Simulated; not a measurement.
# MoSeS: an elastic constant from a strain scan

Computed with DFT PBE+D3(BJ), scalar-relativistic, plane waves, PAW. Cutoff 420 eV, Γ-centred 12×12×4 k-points, Gaussian smearing of 0.05 eV. No spin polarisation. Energies are free energies at this smearing, counted from the undisturbed cell; pressure is positive in compression.

Reference structure (relaxed at this level; it needn't be the usual structure):

```
CELL_PARAMETERS angstrom
3.21913 0.00000 0.00000
-1.60956 2.78785 0.00000
0.00000 0.00000 12.47302
ATOMIC_POSITIONS crystal
Mo 0.00000 0.00000 0.26348
Mo 0.00000 0.00000 0.73652
Se 0.66667 0.33333 0.87325
Se 0.33333 0.66667 0.12675
S 0.33333 0.66667 0.38594
S 0.66667 0.33333 0.61406
```

The cell is strained by ε times the Voigt pattern (1, 0, 0, 0, 0, 0) (xx, yy, zz, yz, xz, xy; engineering shear) with fractional coordinates fixed. The cell holds 6 atoms in V0 = 111.94 Å³. The stress column is τ = (1/V0) dE/dε, got from the stress tensor σ (compression positive) at each point as −det(1 + εP) σ : P(1 + εP)⁻¹, with P the pattern as a tensor.

```
      ε  ΔE (meV/atom)  τ (GPa)
-0.0600         59.469  -18.450
-0.0450         32.090  -13.005
-0.0300         13.693   -8.155
 0.0000          0.000   -0.004
 0.0150          3.026    3.401
 0.0300         11.655    6.419
 0.0450         25.249    9.092
 0.0600              ?        ?
```

Task: Which combination of elastic constants does this scan measure, and how large is it?

Result: For small ε, τ = τ0 + Kε with K = pᵀCp, which for this pattern is C11 in the Cartesian frame shown. The parabola through τ at ε = -0.0300, 0 and 0.0150 has slope K = 242 GPa at zero. The energies per cell, E = NΔE, of the same two points give K = 2[E(ε₊)/ε₊ − E(ε₋)/ε₋]/[(ε₊ − ε₋)V0] = 251 GPa, in agreement. These are clamped-ion values.

Task: Predict the withheld row at ε = 0.0600 from the harmonic law, and compare.

Result: ΔE = V0(τ0 ε + Kε²/2)/N = 50.669 meV/atom and τ = 14.51 GPa. The calculation gives 43.235 meV/atom and 11.45 GPa: the energy lies 15 % below the harmonic value, as bonds soften when stretched.

Forces appear on the atoms along this scan, and letting them relax would lower the energy and soften the response.

Cost: 8 runs of about 4.8 core-minutes in all, on Arm Neoverse V2 (shared hosts).